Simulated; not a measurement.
# A point defect in GaAs

Method: DFT PBEsol, scalar-relativistic, plane waves, PAW. Run with 420 eV cutoff, 3×3×3 k-mesh, Gaussian smearing of 0.02 eV, collinear spin.

Host crystal, relaxed:

```
Ga As
1.0
     0.00000    2.82898    2.82898
     2.82898    0.00000    2.82898
     2.82898    2.82898    0.00000
Ga As
1 1
Direct
  0.00000 0.00000 0.00000
  0.75000 0.75000 0.75000
```

Supercell of 32 atoms, rows in host cell vectors: -1 -1 3; -1 -1 -1; 3 -1 -1. Atoms relax at the host's cell from a start displaced at random by 0.06 Å near the defect, so other minima may exist. The cell is small, so energies carry finite-size errors of tenths of an eV. The host's Kohn–Sham gap is 0.43 eV. Atoms are taken from and returned to the elements' standard states. Charged cells are corrected for image charges with the computed static dielectric tensor (mean 16.2) and aligned with the host's potential at far atoms (alignment terms reach 0.04 eV; the program doubts the alignment in some charges, where it is up to 0.04 eV). No band-filling term is added, and the Fermi level counts from the host's valence band top.

Starting moments were lost in some runs.

The defect is a foreign atom on a Ga site at (0.000, 0.000, 0.000) of the host cell.

| charge | E_f at the valence band top (eV) | over the neutral state (eV) | moment (μB) | largest move (Å) | atoms near the site |
| --- | --- | --- | --- | --- | --- |
| 0 | 1.67 | 0.00 | 0.86 | 0.10 | 4 As at 2.35 Å |
| -1 | 1.56 | -0.11 | 0.00 | 0.11 | 4 As at 2.34 Å |

Among the charges computed the stable one is -1 at the valence band top and stays so across the gap. In charge 0 the extra carrier would gain by moving to a band edge of the host, so it isn't bound in the gap. In charge 0, -1 the cell has partly filled bands: a level of the defect may be part filled, the carrier may sit in the host's bands, or levels may cross between the k points, so transitions that involve it are doubtful. Fractional moments come from partly filled bands of the small cell.

(1) Which element is it? Judge by the nearest distance in charge 0 and covalent radii.
A. Sc
B. Y
C. Hf
D. Rb
E. Cu

Results:

(1) E. The nearest neighbour is As at 2.35 Å, and the summed covalent radii with As are 2.51 Å for Cu, 2.94 Å for Hf, 3.39 Å for Rb, 2.89 Å for Sc, 3.09 Å for Y, so Cu fits best. Bonds can miss such sums by a tenth of an ångström or more.

Cost: 3 runs of about 80 core-minutes in all, on AMD EPYC 9R45 (Zen 5) (shared hosts).